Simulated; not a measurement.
A single-point calculation of a 4-atom cell of InGaN2 (P3m1) from a materials database with a plane-wave code, at the level PBE. The cell was relaxed with r2SCAN and then strained (isotropic +3.36 % on every length), with the atoms relaxed again with r2SCAN; k points keep the names of the unstrained zone.

input.yaml:
```yaml
crystal:
  lattice:
    - [3.4722605457, 0.0, 0.0]
    - [-1.7361302729, 3.0070658411, 0.0]
    - [0.0, 0.0, 5.689784466]
  atoms:
    - { symbol: In, position: [0.0, 0.0, 1.0002391366] }
    - { symbol: Ga, position: [0.6666666667, 0.3333333333, 0.493250977] }
    - { symbol: "N", position: [0.6666666667, 0.3333333333, 0.1448611724] }
    - { symbol: "N", position: [0.0, 0.0, 0.603247714] }
kpoints:
  mp_grid: { grid: [12, 12, 6] }
  band_path:
    path:
      - [0.0, 0.0, 0.0]
      - [0.5, 0.0, 0.0]
      - [0.3333333333, 0.3333333333, 0.0]
      - [0.0, 0.0, 0.5]
      - [0.5, 0.0, 0.5]
      - [0.3333333333, 0.3333333333, 0.5]
      - [0.0, 0.0, -0.012451]
    npoints: 1
hamiltonian:
  xc: pbe
scf:
  occupations: { method: fermi_dirac, width: 0.02 }
  n_extra_bands: 5
output:
  forces: true
  stress: true
  eigenvalues: true
```

Run as `dft run input.yaml --threads 4 --pin off --max-ram 4608MiB --backend cpu --events-out ev --progress --plain --runs-dir out`. Wall time 15 s on 4 threads of Intel(R) Xeon(R) Processor @ 2.50GHz (Skylake/Cascade Lake) (shared host); peak host memory 0.5 GiB.

What the program printed (shortened):
```
Pseudopotential: In, paw, valence charge 13, recommended cutoff 420 eV (normal)
Pseudopotential: Ga, paw, valence charge 13, recommended cutoff 420 eV (normal)
Pseudopotential: N, paw, valence charge 5, recommended cutoff 420 eV (normal)
Functional definition: PBE
Crystal: 4 atoms, lattice volume = 59.409 Å³
Basis set: ecut = 420 eV, 1129 PW (Γ)
Bands: 23, of which v1, the nominal top of the filled ones, is band 18 counted from 1 (17 counted from 0)
Symmetry: 6 space group operations
Space group: P3m1 (ITA 156)
k-points: 100 of 864 (time reversal used)
SCF iter   1: HF=-10149.136193 eV  Δρ=2.60e-3  dr2=4.94e-3
SCF iter   2: HF=-10149.135871 eV  Δρ=9.47e-4  dr2=4.30e-4
SCF iter   3: HF=-10149.135919 eV  Δρ=4.37e-4  dr2=1.06e-4
SCF iter   4: HF=-10149.135979 eV  Δρ=2.29e-4  dr2=4.20e-5
SCF iter   5: HF=-10149.135982 eV  Δρ=5.99e-5  dr2=3.23e-6
SCF iter   6: HF=-10149.135985 eV  Δρ=1.74e-5  dr2=1.76e-7
SCF iter   7: HF=-10149.135985 eV  Δρ=8.28e-6  dr2=2.89e-8
SCF 1 converged in 7 iterations: F = -10149.135985 eV  dr2 = 2.89e-8
Free energy (F): -10149.135985 eV
Internal energy: -10149.135842 eV  (E = F + TS)
E sigma→0 (E₀):  -10149.135914 eV
Entropy (-TS):   -0.000143 eV (-0.036 meV/atom)
Fermi energy:    8.273110 eV
--- Forces (eV/Å), atoms counted from 1 ---
  atom   1  In      0.00000      0.00000    -0.08702
  atom   2  Ga      0.00000      0.00000      0.10179
  atom   3  N       0.00000      0.00000    -0.03152
  atom   4  N       0.00000      0.00000      0.01676
--- Stress (GPa, compression-positive) ---
       -7.716921       0.000000       0.000000
        0.000000      -7.716921       0.000000
        0.000000       0.000000      -8.545274
  P = ⅓ Tr σ = -7.9930 GPa (-79.930 kbar)
```

bands.tsv, columns around the gap (it counts bands from 0):
```tsv
# k_distance	band_13	band_14	band_15	band_16	band_17	band_18	band_19	band_20	band_21
# fermi_ev = 8.273110
# [0, 0, 0] at k_distance = 0.000000
# [0.5, 0, 0] at k_distance = 1.044737
# [0.3333333333, 0.3333333333, 0] at k_distance = 1.647916
# [0, 0, 0.5] at k_distance = 2.974628
# [0.5, 0, 0.5] at k_distance = 4.019365
# [0.3333333333, 0.3333333333, 0.5] at k_distance = 4.622544
# [0, 0, -0.012451] at k_distance = 5.955038
# levels_relative_to = fermi_ev
0.000	-0.991	-0.991	-0.269	-0.046	-0.019	-0.019	2.868	7.081	8.644
1.045	-4.546	-3.473	-2.287	-1.829	-0.803	3.715	4.540	4.970	6.860
1.648	-4.358	-4.200	-2.577	-2.309	-2.099	4.701	5.612	5.726	7.189
2.975	-3.362	-0.757	-0.757	-0.274	-0.274	2.237	2.797	6.210	8.128
4.019	-5.297	-1.962	-1.832	-1.381	-1.356	3.124	3.590	5.766	7.251
4.623	-4.968	-3.468	-3.112	-1.606	-1.036	4.758	5.129	5.756	6.501
5.955	-0.991	-0.991	-0.296	-0.019	-0.019	-0.019	2.868	7.080	8.644
```
In order the rows are Γ, M, K, A, L, H, Γ–A (0.02).

With PBE the gap closes, the bands meeting at Γ. The mean pressure at these positions is -7.99 GPa, compression counted positive. The largest force is 0.10 eV/Å.

The values are computed, spin-unpolarised, and not measurements.

No spin-orbit coupling is included; it can move band edges with weight on the heavy atoms by tenths of an eV.
